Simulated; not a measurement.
Nuclear-site quantities of Ti2Pd as the cell is scaled

```xyz
3
Lattice="-1.5450 1.5450 5.0270 1.5450 -1.5450 5.0270 1.5450 1.5450 -5.0270" Properties=species:S:1:pos:R:3 pbc="T T T"
Ti    0.0000    0.0000    3.4184
Ti    0.0000    0.0000    6.6356
Pd    0.0000    0.0000    0.0000
```

Atoms are numbered in the order listed.

Conventional cell: a = 3.090 Å, b = 3.090 Å, c = 10.054 Å, α = 90.00°, β = 90.00°, γ = 90.00°. Around Ti (atom 1) lie 4 Pd at 2.71 Å and 8 Ti at 2.84 to 3.09 Å. Pd (atom 3) is surrounded by 8 Ti at 2.71 Å and 4 Pd at 3.09 Å.

The geometry is COD entry 1522585, unchecked; take it as a test cell.

Spin polarisation is left out, and whether a magnetic state lies lower isn't shown here.

Level of theory: DFT, PBEsol, all-electron PAW with datasets made for the crystal, scalar-relativistic.

The runs use a Γ-centred 16×16×16 k mesh, Fermi–Dirac smearing of 0.05 eV, cutoff 280 eV (chosen by the program for this cell), no spin polarisation.

The contact density is the mean electron density over the nuclear volume; its changes follow the s electrons' response to bonding and compression. Changes below are taken from the unscaled cell, where it is 56690.9 e/Å³ at Ti1, 864391 e/Å³ at Pd3.

Volumes at which the program chose other datasets or cutoffs are left out.

| V/V(cell) | P (GPa) | Δρ(0) Ti1 (e/Å³) | Δρ(0) Pd3 (e/Å³) |
| --- | --- | --- | --- |
| 0.9900 | -2.0 | 0.14 | ? |
| 1.0000 | -3.4 | 0.00 | 0.00 |
| 1.0100 | -4.8 | ? | ? |

What belongs in the row "1.0100", column "Δρ(0) Ti1 (e/Å³)"?

-0.14.

Give the missing entry: row "0.9900", column "Δρ(0) Pd3 (e/Å³)".

1.11.

Fill in "Δρ(0) Pd3 (e/Å³)" for the row "1.0100".

-1.10.

The datasets are made afresh for each cell, so very small changes are uncertain.

Time and hardware: 3 timed runs behind this (inputs of 3 atoms) took 50 s to 1.8 min of wall time each, on one thread of Arm Neoverse V2 or Intel Xeon Platinum 8259CL (Skylake/Cascade Lake). Launch command: `dft run input.yaml --threads 1 --pin off --max-ram 4096MiB --backend cpu --events-out ev --progress --plain --runs-dir out`. The hosts were shared, so the times are rough. The program was a development build.
